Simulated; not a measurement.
Density of states of LiPd (P-6m2, a = 2.773 Å, b = 2.773 Å, c = 4.123 Å, α = 90.00°, β = 90.00°, γ = 120.00°), in states per eV and primitive cell, averaged over bins of 0.5 eV. Computed with DFT r2SCAN, scalar-relativistic, plane waves, PAW.

Settings: cutoff 500 eV, Γ-centred mesh 18×18×10 on the computed 2-atom cell, Gaussian smearing of 0.10 eV; no spin polarisation.

The cell is relaxed at this level. The states (both spins) are summed by tetrahedra on a 27×27×15 mesh at the self-consistent density. Energies are bin centres; the table starts no lower than −8 eV and ends at 6 eV, or lower where the solved bands end.

It is a metal at this level.

```csv
E − E_F (eV),total,Pd 4d,Li 2s,Pd 4s
-5.90,0.09,0.01,0.07,0.01
-5.40,0.24,0.05,0.13,0.01
-4.90,0.48,0.25,0.16,0.01
-4.40,1.69,1.34,0.24,0.02
-3.90,3.04,2.81,0.17,0.01
-3.40,2.66,2.39,0.23,0.00
-2.90,2.99,2.69,0.18,0.00
-2.40,3.26,2.91,0.14,0.00
-1.90,3.53,3.28,0.10,0.00
-1.40,2.34,2.18,0.08,0.00
-0.90,0.74,0.60,0.08,0.00
-0.40,0.73,0.55,0.11,0.00
0.10,0.51,0.25,0.15,0.00
0.60,0.52,0.15,0.20,0.00
1.10,0.63,0.12,0.24,0.00
1.60,0.69,0.09,0.22,0.00
2.10,0.65,0.06,0.16,0.00
2.60,0.60,0.04,0.10,0.00
3.10,0.53,0.03,0.05,0.00
3.60,0.43,0.02,0.04,0.00
4.10,0.50,0.02,0.07,0.00
4.60,0.52,0.02,0.05,0.00
5.10,0.32,0.01,0.01,0.00
5.60,0.19,0.00,0.00,0.00
```

The columns after the total are the Löwdin projections on the occupied valence shells of the potentials. The rest of the total lies in shells that are empty in the free atom, which aren't projected, and between the atoms.

Cost: 1 run of about 0.85 core-minutes, on Intel Xeon Platinum 8488C (Sapphire Rapids) (shared hosts).